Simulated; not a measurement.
# Quadrupolar parameters in KPH2O4

The cell is a computed structure from the Materials Project (it need not be an observed phase), atoms as given.

Space group P2_1/c (No. 14); a = 6.2009, b = 4.5595, c = 14.4859 Å, β = 92.03°.

```csv
site,Wyckoff,site symmetry,x,y,z
K,4e,1,0.2330,0.4883,0.3658
H5,2c,-1,0.0000,0.5000,0.0000
H7,4e,1,0.2607,0.9940,0.1840
H11,2d,-1,0.5000,0.5000,0.0000
P,4e,1,0.2609,0.4627,0.1246
O17,4e,1,0.3359,0.2988,0.6903
O21,4e,1,0.0956,0.1673,0.5519
O25,4e,1,0.1634,0.7948,0.6831
O29,4e,1,0.4662,0.9221,0.5775
```

One atom of each set is listed.

Computed with an electronic-structure code: DFT, PBE, plane waves and PAW, scalar-relativistic, 420 eV cutoff, Γ-centred 4×5×2 k-points, Fermi–Dirac smearing 0.02 eV.

Conventions: |V_zz| ≥ |V_yy| ≥ |V_xx|, η = (V_xx − V_yy)/V_zz, C_Q = eQV_zz/h.

41K: I = 3/2, Q = 73.40 mb; ²H: I = 1, Q = 2.858 mb; ¹⁷O: I = 5/2, Q = -25.58 mb. Nuclear quadrupole moments: year-2017 set (Pyykkö).

(1) Which values are expected at the nuclei?

Results:

(1) 

| site | atoms | first shell | V_xx, V_yy, V_zz (10²¹ V/m²) | η | C_Q (MHz) |
| --- | --- | --- | --- | --- | --- |
| K | 4 | 8 O at 2.75–3.36 Å; also 2 O at 3.72–3.83 Å | 0.053, 1.24, -1.29 | 0.92 | -2.29 |
| H5 | 2 | 2 O at 1.21 Å, angle 180° | -0.13, -0.35, 0.48 | 0.46 | 0.033 |
| H7 | 4 | 1 O at 1.06 Å; also 1 O at 1.45 Å | -0.70, -0.87, 1.57 | 0.10 | 0.109 |
| H11 | 2 | 2 O at 1.20 Å, angle 180° | -0.17, -0.42, 0.58 | 0.43 | 0.040 |
| P | 4 | 4 O at 1.53–1.58 Å | 0.40, 1.82, -2.22 | 0.64 | – |
| O17 | 4 | 1 H at 1.06 Å, 1 P at 1.58 Å, angle 120°; also 2 K at 2.95–2.98 Å | -2.13, -9.15, 11.29 | 0.62 | -6.98 |
| O21 | 4 | 1 H at 1.21 Å, 1 P at 1.56 Å, angle 118°; also 2 K at 2.87–3.21 Å | -2.31, -7.17, 9.48 | 0.51 | -5.86 |
| O25 | 4 | 1 P at 1.53 Å; also 1 H at 1.45 Å, 2 K at 2.84 Å | -3.48, -5.17, 8.65 | 0.19 | -5.35 |
| O29 | 4 | 1 H at 1.20 Å, 1 P at 1.56 Å, angle 119°; also 1 K at 2.75 Å | -2.49, -7.06, 9.55 | 0.48 | -5.91 |

At H5 and H11 V_zz points along the line of its two bonds (within 4°) in each case. At H7 V_zz points along its bond to O (within 2°). At O17 V_zz runs parallel to the line that joins its two neighbours (within 6°).

P has no stable isotope with a ground-state quadrupole moment in the table, so no C_Q is given.

The run took 1.7 min of wall time (1.7 min of CPU time) and 0.99 GiB at its peak, on 1 thread of Arm Neoverse V1 (aarch64; 8 cores open to the job, memory cap 2.5 GiB, no GPU), a shared host with a load of 0.3 a core.
